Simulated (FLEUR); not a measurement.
Here is a FLEUR MaX-R8.1 (later development tree) calculation.

The input inp.xml:

```xml
<?xml version="1.0" encoding="UTF-8" standalone="no"?>
<fleurInput fleurInputVersion="0.39">
   <comment>
      AlPt                                                                                                
   </comment>
   <calculationSetup>
      <cutoffs Kmax="5.0" Gmax="25.0" GmaxXC="25.0" numbands="0"/>
      <scfLoop itmax="60" minDistance="0.00001" maxIterBroyd="15" imix="Anderson" alpha="0.05" precondParam="0.0" spinf="2.0" sdNocoIR="T"/>
      <coreElectrons ctail="T" frcor="F" kcrel="0" coretail_lmax="0"/>
      <xcFunctional name="pbe" relativisticCorrections="F"/>
      <magnetism jspins="1"/>
      <soc l_soc="F" theta="0.0" phi="0.0" spav="F"/>
      <expertModes spex="0" secvar="F"/>
      <geometryOptimization l_f="F" forcealpha="1.0" forcemix="BFGS" epsdisp="0.00001" epsforce="0.00001"/>
      <ldaU l_linMix="F" mixParam="0.05" spinf="1.0"/>
   </calculationSetup>
   <cell>
      <bzIntegration valenceElectrons="29.0" mode="hist" fermiSmearingEnergy="0.00183747">
         <kPointListSelection listName="default-1"/>
         <!-- k-points included here -->
         <xi:include xmlns:xi="http://www.w3.org/2001/XInclude" href="kpts.xml"> </xi:include>
      </bzIntegration>
      <!-- symmetry operations included here -->
      <xi:include xmlns:xi="http://www.w3.org/2001/XInclude" href="sym.xml"> </xi:include>
      <bulkLattice scale="1.0">
         <bravaisMatrix>
            <row-1>    5.8421752416026314     0.0000000000000000     0.0000000000000000</row-1>
            <row-2>    0.0000000000000000     5.8421752416026314     0.0000000000000000</row-2>
            <row-3>    0.0000000000000000     0.0000000000000000     5.8421752416026314</row-3>
         </bravaisMatrix>
      </bulkLattice>
   </cell>
   <atomSpecies>
      <species name="Platinum (Pt)" element="Pt" atomicNumber="78">
         <mtSphere radius="2.59" gridPoints="879" logIncrement="0.015"/>
         <atomicCutoffs lmax="13" lnonsphr="8"/>
         <electronConfig flipSpins="F">
            <coreConfig>(1s1/2) (2s1/2) (2p1/2) (2p3/2) (3s1/2) (3p1/2) (3p3/2) (4s1/2) (3d3/2) (3d5/2) (4p1/2) (4p3/2) (4d3/2) (4d5/2) (4f5/2) (4f7/2)</coreConfig>
            <valenceConfig>(5s1/2) (5p1/2) (5p3/2) (6s1/2) (5d3/2) (5d5/2)</valenceConfig>
            <stateOccupation state="(6s1/2)" spinUp="0.500000" spinDown="0.500000"/>
            <stateOccupation state="(5d3/2)" spinUp="1.800000" spinDown="1.800000"/>
            <stateOccupation state="(5d5/2)" spinUp="2.700000" spinDown="2.700000"/>
         </electronConfig>
         <energyParameters s="6" p="6" d="5" f="5"/>
         <lo type="SCLO" l="0" n="5" eDeriv="0"/>
         <lo type="SCLO" l="1" n="5" eDeriv="0"/>
         <lo type="SCLO" l="1" n="5" eDeriv="1"/>
         <lo type="SCLO" l="2" n="5" eDeriv="2"/>
         <lo type="SCLO" l="3" n="5" eDeriv="2"/>
      </species>
      <species name="Aluminum (Al)" element="Al" atomicNumber="13">
         <mtSphere radius="1.88" gridPoints="629" logIncrement="0.018"/>
         <atomicCutoffs lmax="10" lnonsphr="8"/>
         <electronConfig flipSpins="F">
            <coreConfig>(1s1/2)</coreConfig>
            <valenceConfig>(2s1/2) (2p1/2) (2p3/2) (3s1/2) (3p1/2) (3p3/2)</valenceConfig>
            <stateOccupation state="(3p1/2)" spinUp="0.166667" spinDown="0.166667"/>
            <stateOccupation state="(3p3/2)" spinUp="0.333333" spinDown="0.333333"/>
         </electronConfig>
         <energyParameters s="3" p="3" d="3" f="4"/>
         <lo type="SCLO" l="0" n="2" eDeriv="0"/>
         <lo type="SCLO" l="1" n="2" eDeriv="0"/>
         <lo type="SCLO" l="2" n="3" eDeriv="2"/>
         <lo type="SCLO" l="3" n="4" eDeriv="2"/>
      </species>
   </atomSpecies>
   <atomGroups>
      <atomGroup species="Platinum (Pt)">
         <relPos label="                   1">1.000/2.000 1.000/2.000 1.000/2.000</relPos>
         <force calculate="T" relaxXYZ="TTT"/>
      </atomGroup>
      <atomGroup species="Aluminum (Al)">
         <relPos label="                   2">.0000000000 .0000000000 .0000000000</relPos>
         <force calculate="T" relaxXYZ="TTT"/>
      </atomGroup>
   </atomGroups>
   <output dos="F" band="F" slice="F">
      <checks vchk="F" cdinf="F"/>
      <bandDOS minEnergy="-.5*Htr" maxEnergy="0.5*Htr" sigma="0.015" storeEVData="T"/>
      <vacuumDOS vacdos="F" integ="F" star="F" nstars="0" locx1="0.0" locy1="0.0" locx2="0.0" locy2="0.0" nstm="0" tworkf="0.0"/>
      <unfoldingBand unfoldBand="F" supercellX="1" supercellY="1" supercellZ="1"/>
      <plotting iplot="0" polar="F">
         <plot TwoD="T" vec1="  1.0  0.0  0.0" vec2="  0.0  1.0  0.0" vec3="  0.0  0.0  1.0" zero="  0.0  0.0  0.0" file="plot"/>
      </plotting>
      <chargeDensitySlicing numkpt="0" minEigenval="0.0" maxEigenval="0.0" nnne="0" pallst="F"/>
      <specialOutput eonly="F"/>
      <moessbauerParams electricFieldGradient="T" isomerShift="T" coreHyperfine="T" valenceHyperfine="T"/>
      <magneticCircularDichroism mcd="F" energyLo="-10.0" energyUp="0.0"/>
   </output>
  <!-- We include the file relax.xml here to enable relaxations (see documentation) -->
  <xi:include xmlns:xi="http://www.w3.org/2001/XInclude" href="relax.xml"> <xi:fallback/> </xi:include>
</fleurInput>
```

crystal.txt

```
AlPt
&input cartesian=F /
3.0915460000  0.0000000000  0.0000000000
0.0000000000  3.0915460000  0.0000000000
0.0000000000  0.0000000000  3.0915460000
1.8897261246
1.0 1.0 1.0

2
78 0.5000000000  0.5000000000  0.5000000000
13 0.0000000000  0.0000000000  0.0000000000

&kpt div1=9 div2=9 div3=9 gamma=T /
```

Potentials or basis: all-electron, FLAPW.

The run is started by

```console
$ inpgen -f crystal.txt -profile precise
$ # inp.xml edited to the form shown
$ fleur_MPI
```

(1) What does it give for the band gap on the k mesh?

Results:

(1) none (metal or under the smearing width).

Cost: the PBE single point behind this (2 atoms in its input) took 63 s (wall time) on one thread of Arm Neoverse V2. The command was `inpgen -f crystal.txt -profile precise; fleur_MPI`. The host was shared with other jobs.
